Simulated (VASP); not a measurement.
# MgSe (Fm-3m) in VASP: further runs, part 2 of 2

VASP 6.6.1.

### 5 Core levels, rSCAN+D3(BJ)

Input file INCAR:

```
PREC     = Accurate       # precision mode
ENCUT    = 520            # plane-wave cutoff, eV
EDIFF    = 1E-6           # SCF threshold, eV
ISMEAR   = 0              # smearing method
SIGMA    = 0.05           # smearing width, eV
LREAL    = F              # projectors in reciprocal space
LASPH    = T              # aspherical terms in the spheres
NELM     = 60             # most SCF steps
ALGO     = Normal         # electronic algorithm
ISIF     = 2              # what is computed and relaxed
LWAVE    = F              # write WAVECAR
LCHARG   = F              # write CHGCAR
METAGGA  = RSCAN          # meta-GGA
LMIXTAU  = T            
IVDW     = 12             # dispersion correction
VDW_S6   = 1.0          
VDW_S8   = 1.08859014   
VDW_A1   = 0.47023427   
VDW_A2   = 5.73408312   
ICORELEVEL= 1
```

Input file KPOINTS:

```
regular mesh
0
Gamma
  8 8 8
```

Input file POSCAR:

```
MgSe
1.0
    0.0000000000      2.7255000000      2.7255000000
    2.7255000000      0.0000000000      2.7255000000
    2.7255000000      2.7255000000      0.0000000000
Se Mg
1 1
Direct
    0.5000000000      0.5000000000      0.5000000000
    0.0000000000      0.0000000000      0.0000000000
```

Potentials or basis: VASP PAW PBE potentials, release 64 (Se, Mg).

The run is started by

```sh
$ cat potpaw_PBE.64/Se/POTCAR potpaw_PBE.64/Mg/POTCAR > POTCAR
$ mpirun -np 1 vasp_std > vasp.out
```

OUTCAR:

```text
PREC = Accurate
   ENCUT = 520
   EDIFF = 1E-6
   ISMEAR = 0
   LREAL = F
   LASPH = T
   NELM = 60
   ISIF = 2
   METAGGA = RSCAN
   IVDW = 12
 IVDW          = 12

 ion  position               nearest neighbor table
   1  0.500  0.500  0.500-   2 2.73   2 2.73   2 2.73   2 2.73   2 2.73   2 2.73
   2  0.000  0.000  0.000-   1 2.73   1 2.73   1 2.73   1 2.73   1 2.73   1 2.73

  LATTYP: Found a face centered cubic cell.
 ALAT       =     5.4510000000

  Lattice vectors:

[... 482 lines left out ...]

 Edisp (eV)   -0.42471

 E8    (eV) :    -0.1756

  FORCE on cell =-STRESS in cart. coord.  units (eV):
  Direction    XX          YY          ZZ          XY          YZ          ZX
  --------------------------------------------------------------------------------------
  -------------------------------------------------------------------------------------
  Total      -0.34005    -0.34005    -0.34005     0.00000     0.00000     0.00000
  in kB     -13.45518   -13.45518   -13.45518     0.00000     0.00000     0.00000
  external pressure =      -13.46 kB  Pullay stress =        0.00 kB

 VOLUME and BASIS-vectors are now :
 -----------------------------------------------------------------------------
  energy-cutoff  :      520.00
  volume of cell :       40.49
      direct lattice vectors                 reciprocal lattice vectors
     0.000000000  2.725500000  2.725500000    -0.183452578  0.183452578  0.183452578
     2.725500000  0.000000000  2.725500000     0.183452578 -0.183452578  0.183452578
     2.725500000  2.725500000  0.000000000     0.183452578  0.183452578 -0.183452578

 POSITION                                       TOTAL-FORCE (eV/Angst)
 -----------------------------------------------------------------------------------
      2.72550      2.72550      2.72550        -0.000000      0.000000      0.000000
      0.00000      0.00000      0.00000         0.000000     -0.000000     -0.000000
 -----------------------------------------------------------------------------------
    total drift:                               -0.000000     -0.000000      0.000000

  FREE ENERGIE OF THE ION-ELECTRON SYSTEM (eV)
  ---------------------------------------------------
  free  energy   TOTEN  =       -32.9295472258 eV

  energy  without entropy=      -32.9295472258  energy(sigma->0) =      -32.92954723
```

OSZICAR:

```text
N       E                     dE             d eps       ncg     rms          rms(c)
DAV:   1    -0.354368117729E+00   -0.35437E+00   -0.37721E+03   480   0.833E+02
DAV:   2    -0.328046376660E+02   -0.32450E+02   -0.31710E+02   624   0.109E+02
DAV:   3    -0.338020441528E+02   -0.99741E+00   -0.99741E+00   560   0.262E+01
DAV:   4    -0.338053156717E+02   -0.32715E-02   -0.32715E-02   752   0.170E+00
DAV:   5    -0.338053171829E+02   -0.15112E-05   -0.15112E-05   536   0.318E-02    0.308E+00
DAV:   6    -0.324851449279E+02    0.13202E+01   -0.87541E-01   528   0.633E+00    0.239E+00
DAV:   7    -0.323233797346E+02    0.16177E+00   -0.44749E-01   464   0.359E+00    0.721E-01
DAV:   8    -0.324515324316E+02   -0.12815E+00   -0.24978E-01   520   0.413E+00    0.706E-01
DAV:   9    -0.324528583364E+02   -0.13259E-02   -0.63561E-02   480   0.240E+00    0.142E-01
DAV:  10    -0.324879333896E+02   -0.35075E-01   -0.87446E-03   472   0.988E-01    0.107E-01
DAV:  11    -0.325037913905E+02   -0.15858E-01   -0.52832E-03   560   0.678E-01    0.842E-02
DAV:  12    -0.325038867293E+02   -0.95339E-04   -0.11052E-03   584   0.399E-01    0.396E-02
DAV:  13    -0.325048130228E+02   -0.92629E-03   -0.88003E-04   464   0.452E-01    0.115E-02
DAV:  14    -0.325048357829E+02   -0.22760E-04   -0.26532E-05   592   0.635E-02    0.114E-02
DAV:  15    -0.325048246990E+02    0.11084E-04   -0.13630E-05   528   0.447E-02    0.774E-03
DAV:  16    -0.325048376038E+02   -0.12905E-04   -0.84763E-06   480   0.452E-02    0.115E-03
DAV:  17    -0.325048384368E+02   -0.83296E-06   -0.69905E-07   496   0.128E-02
   1 F= -.32929547E+02 E0= -.32929547E+02  d E =-.138610E-11
```

stdout:

```text
POSCAR found type information on POSCAR SeMg
 POSCAR found :  2 types and       2 ions
 scaLAPACK will be used
 -----------------------------------------------------------------------------
|                                                                             |
|                                                                             |
|     You enforced a specific xc type in the INCAR file but a different       |
|     I HOPE YOU KNOW WHAT YOU ARE DOING!                                     |
|                                                                             |
 -----------------------------------------------------------------------------

 LDA part: xc-table for (None), standard interpolation
 POSCAR, INCAR and KPOINTS ok, starting setup
 FFT: planning ... GRIDC
 FFT: planning ... GRID_SOFT
 FFT: planning ... GRID
 WAVECAR not read
 entering main loop
```

Wall time 37 s (1 thread of Intel Xeon Platinum 8559C (Emerald Rapids), shared host); peak memory 0.17 GiB.

What came out:

| Property | Result |
| --- | --- |
| Free energy | -32.9295 eV |
| Pressure | -1.3 GPa |
| Band gap on the k mesh | 2.41 eV, indirect (least direct gap 3.42 eV) |
| Dispersion energy per atom | -0.212 eV |

Levels at points of the mesh, in eV from the valence-band top:
| k point | band 1 | band 2 | band 3 | band 4 | band 5 | band 6 | band 7 | band 8 |
| --- | --- | --- | --- | --- | --- | --- | --- | --- |
| (0.00, 0.00, 0.00) | -13.39 | 0.00 | 0.00 | 0.00 | 3.42 | 7.99 | 7.99 | 7.99 |
| (0.50, 0.00, 0.00) | -12.23 | -4.99 | -0.61 | -0.61 | 4.48 | 6.67 | 6.67 | 9.60 |
| (0.50, 0.50, 0.00) | -11.89 | -4.33 | -1.83 | -1.83 | 2.41 | 4.50 | 12.80 | 13.22 |

Core levels (eV, on the scale of the bands):
```tsv
atom	levels
1 Se	1s -12567.1, 2s -1622.1, 2p -1430.0, 3s -214.1, 3p -152.8, 3d -51.1
2 Mg	1s -1274.2, 2s -78.8, 2p -45.0
```

Caveat: the PAW data sets were made with another functional, which shifts forces and pressure a little. A k mesh can miss the band edges.
